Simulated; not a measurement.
InPt3 (Yixunite):

```
Pt In
1.0
     3.98800    0.00000    0.00000
     0.00000    3.98800    0.00000
     0.00000    0.00000    3.98800
Pt In
3 1
Direct
  0.50000 0.00000 0.50000
  0.00000 0.50000 0.50000
  0.50000 0.50000 0.00000
  0.00000 0.00000 0.00000
```

A run of the program on this cell left the log below. Logs are shortened: lines on timing, memory, paths and dates and some standing lists are left out, and cuts for length are marked.

```text
Warning: RAYON_NUM_THREADS=2 ignored (pool sized by the plan → 2); use --threads N
Pt: projections on atomic orbitals take those of the free atom 1s2 2s2 2p6 3s2 3p6 3d10 4s2 4p6 4d10 4f14 5s2 5p6 5d9 6s1, of charge +0.00 (hamiltonian.pseudopotentials.projection_atoms)
In: projections on atomic orbitals take those of the free atom 1s2 2s2 2p6 3s2 3p6 3d10 4s2 4p6 4d10 5s2 5p1, of charge +0.00 (hamiltonian.pseudopotentials.projection_atoms)
LAPW: plane waves up to 8.258 Å⁻¹, error target 1.0e-3 eV per atom; small_component_spin mean_spin; In in spheres of 1.410 Å, 21 of its electrons in bands, Dirac shells []; Pt in spheres of 1.410 Å, 42 of its electrons in bands, Dirac shells [] (how accurate: hamiltonian.pseudopotentials.lapw.basis_error, Limitations)
Engine: dft, aarch64-unknown-linux-gnu
Pseudopotentials: kind: all_electron
[... 62 lines left out ...]
  k-point 1: bands = ["-276.7318", "-276.7318", "-276.7318", "-276.7318", "-276.7318", "-276.7318", "-276.7095", "-276.7095", "-276.7095", "-276.7003", "-276.7003", "-276.7003", "-276.6676", "-276.6676", "-276.6676", "-88.7706", "-72.1454", "-72.1216", "-72.1205", "-47.3080", "-47.3079", "-47.3079", "-40.6906", "-40.6906", "-40.6906", "-40.6855", "-40.6840", "-40.6839", "-40.6522", "-40.6522", "-40.6522", "-40.6517", "-40.6517", "-40.6517", "-40.6442", "-40.6442", "-40.6442", "-40.6438", "-40.6438", "-40.6438", "-40.6286", "-40.6286", "-40.6286", "-26.4645", "-26.4645", "-26.4594", "-26.3044", "-26.3044", "-26.3028", "-26.2184", "-26.2099", "-26.2099", "11.7724", "11.7868", "11.8260", "11.8352", "11.8352", "15.6640", "19.4849", "20.8717", "20.8902", "20.9265", "20.9265", "21.2199", "23.6773", "23.6773", "23.9357", "24.8480", "25.2143", "25.5229", "25.5383", "25.5383", "25.8682", "26.5674", "27.7296", "27.7296", "31.6410", "33.0485", "33.8745", "35.3073", "35.3073", "35.9338", "36.1778", "36.9231", "36.9231", "40.6059", "43.3288", "44.2270", "44.4608"]
  k-point 2: bands = ["-276.7318", "-276.7318", "-276.7318", "-276.7318", "-276.7318", "-276.7318", "-276.7095", "-276.7095", "-276.7095", "-276.7003", "-276.7003", "-276.7003", "-276.6676", "-276.6676", "-276.6676", "-88.7706", "-72.1423", "-72.1247", "-72.1205", "-47.3080", "-47.3079", "-47.3079", "-40.6906", "-40.6906", "-40.6906", "-40.6853", "-40.6842", "-40.6839", "-40.6522", "-40.6521", "-40.6521", "-40.6518", "-40.6518", "-40.6517", "-40.6442", "-40.6441", "-40.6441", "-40.6438", "-40.6438", "-40.6438", "-40.6286", "-40.6286", "-40.6286", "-26.4457", "-26.4457", "-26.4239", "-26.3111", "-26.3111", "-26.3040", "-26.2571", "-26.2225", "-26.2225", "11.8033", "11.8336", "11.8503", "11.8640", "11.8640", "16.3843", "19.7456", "20.4416", "20.9591", "21.1554", "21.1554", "21.7329", "23.1238", "23.1238", "23.7325", "23.7445", "24.6090", "24.7269", "24.7269", "25.0026", "25.4234", "26.5689", "29.3659", "29.3659", "30.7422", "32.8384", "34.5361", "34.5361", "35.2376", "35.6239", "37.7058", "38.0721", "38.0721", "41.3173", "42.6158", "43.6674", "43.7206"]
  k-point 19: bands = ["-276.7318", "-276.7318", "-276.7318", "-276.7318", "-276.7318", "-276.7318", "-276.7095", "-276.7095", "-276.7095", "-276.7003", "-276.7003", "-276.7003", "-276.6676", "-276.6676", "-276.6676", "-88.7705", "-72.1300", "-72.1287", "-72.1287", "-47.3081", "-47.3081", "-47.3081", "-40.6915", "-40.6915", "-40.6887", "-40.6845", "-40.6845", "-40.6845", "-40.6529", "-40.6529", "-40.6529", "-40.6510", "-40.6510", "-40.6510", "-40.6444", "-40.6444", "-40.6444", "-40.6435", "-40.6435", "-40.6435", "-40.6295", "-40.6281", "-40.6281", "-26.5517", "-26.4330", "-26.4318", "-26.4318", "-26.2321", "-26.2321", "-26.2140", "-26.2134", "-26.2134", "11.7724", "11.7724", "11.7734", "11.9678", "11.9678", "18.2393", "20.0392", "20.3251", "20.3251", "22.3922", "22.3922", "22.5882", "22.9171", "23.3458", "23.3458", "24.1571", "24.1571", "24.2223", "24.7720", "24.7720", "25.6909", "26.1454", "26.3918", "26.3918", "29.5531", "30.4120", "30.4120", "31.3414", "39.7134", "39.7134", "39.8189", "40.2478", "41.5815", "41.8398", "41.8398", "43.4845", "43.4845"]
--- Löwdin populations: 4 sites ---
  site symbol       q [e]
     0     Pt     77.7286
     1     Pt     77.7286
     2     Pt     77.7286
     3     In     49.4323
  spilling = 0.001349 (of n_electrons = 283.000000)
```

Write the input and the command behind it.

Single point with PBEsol, no spin polarisation. The files as run (others can give the same):

input.yaml
```yaml
crystal:
  lattice:
    - [3.988, 0.0, 0.0]
    - [0.0, 3.988, 0.0]
    - [0.0, 0.0, 3.988]
  atoms:
    - { symbol: Pt, position: [0.5, 0.0, 0.5] }
    - { symbol: Pt, position: [0.0, 0.5, 0.5] }
    - { symbol: Pt, position: [0.5, 0.5, 0.0] }
    - { symbol: In, position: [0.0, 0.0, 0.0] }
kpoints:
  mp_grid: { grid: [7, 7, 7] }
scf:
  occupations: { method: fermi_dirac, width: 0.05 }
hamiltonian:
  xc: pbesol
  pseudopotentials: { kind: all_electron, lapw: { basis_error: 0.001 } }
output:
  forces: true
  stress: true
  eigenvalues: true
  populations: true
```

Potentials or basis: all-electron LAPW, scalar-relativistic.
Command:
```bash
$ dft run input.yaml --threads 2 --pin off --max-ram 8192MiB --backend cpu --events-out ev --progress --plain --runs-dir out
```

Time and hardware: the PBEsol single point behind this (4 atoms in its input) took 24 s of wall time on 2 threads of Arm Neoverse V2, with a peak memory of 0.57 GiB. The host was shared, and the program was a development build.
